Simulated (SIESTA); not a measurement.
# NiPt under changes of volume

One of the cells (13.691 Å³/atom); the others are scaled copies at fixed shape and fractional positions:

```
Pt Ni
1.0
     1.36256    0.78668    4.25766
    -1.36256    0.78668    4.25766
     0.00000   -1.57335    4.25766
Pt Ni
1 1
Direct
  0.50000 0.50000 0.50000
  0.00000 0.00000 0.00000
```

The cell comes from a database or a generator and needn't be the stable form of this composition.

- Program: SIESTA 5.4.2
- Functional: PBEsol
- Potentials or basis: PseudoDojo 0.4 standard (PBEsol files)
- Basis: DZP (energy shift 0.003 Ry; two zetas on semicore shells)
- Grid cutoff: 800 Ry
- Energy shift: 0.003 Ry
- k mesh: 11 × 11 × 11
- Occupations: fermi-dirac, width 0.05 eV
- Spin: collinear spin, ferromagnetic start
- Starting moments: [0.0, 1.0] μB

```tsv
volume (Å³/atom)	energy over the lowest point (meV/atom)	pressure (GPa)	moment (μB per cell)
12.617	14.56	10.4	1.02
12.886	2.15	4.5	1.03
13.154	0.00	-1.7	1.04
13.691	?	?	?
13.960	41.82	-14.0	1.08
14.228	68.48	-17.5	1.09
```

Task: What does the run at 13.691 Å³/atom give?

Result: Energy over the lowest point 21.47 meV/atom; pressure -10.1 GPa; moment 1.06 μB per cell.

Worked out: A Birch-Murnaghan fit of order 3 (a polynomial in V^(-2/3)) to the other rows has its minimum at 13.08 Å³/atom with B0 = V·E''(V) = 266 GPa and B' = 5.8 at fixed shape and positions, which overstates the stiffness. It gives 20.86 meV/atom at 13.691 Å³/atom, against the run's 21.47, and -dE/dV = -10.6 GPa, against -10.1. A straight line through the other rows of the moment, of slope 0.0447 μB per Å³/atom, gives 1.07 μB, against the run's 1.06.

Energies are extrapolated to zero smearing.

Caveats: short orbitals over semicore shells can move pressures by several GPa; the basis of atomic orbitals isn't converged, which shifts pressures, moduli and gaps.

Time and hardware: 6 timed runs behind this (PBEsol single point; inputs of 2 atoms) took 4.3 to 5.3 min of wall time each (median 4.9 min), on one thread of Arm Neoverse V1. Launch command of the longest: `siesta NiPt.fdf > NiPt.out 2>&1`. The hosts were shared, so the times are rough.
